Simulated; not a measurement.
The system is In2Ni3Se2.

```
In Se Ni
1.0
     2.71008    1.56467    4.71746
    -2.71008    1.56467    4.71746
     0.00000   -3.12933    4.71746
In Se Ni
2 2 3
Cartesian
  0.0000 0.0000 7.0762
  0.0000 0.0000 0.0000
  0.0000 0.0000 10.1502
  0.0000 0.0000 4.0022
  1.3550 0.7823 2.3587
  -1.3550 0.7823 2.3587
  0.0000 -1.5647 2.3587
```

The cell comes from a database or a generator and needn't be the stable form of this composition.

Program: an electronic-structure code. Alike in all runs: task single point; level PBE; potentials or basis built-in PAW; cell as given; k mesh 6 × 6 × 6; cutoff (eV) 420; smearing fermi-dirac 0.05 eV. Hardware: 4 threads of Intel(R) Xeon(R) Platinum 8175M CPU @ 2.50GHz (Skylake/Cascade Lake) (shared host).

Problem. Order these runs on this cell by their wall time, lowest first.
A. spin off
B. spin collinear, ferrimagnetic start
C. spin collinear, ferromagnetic start

Solution. A (7 s), C (24 s), B (130 s).

Caveats: the starting moments weren't kept (some runs).
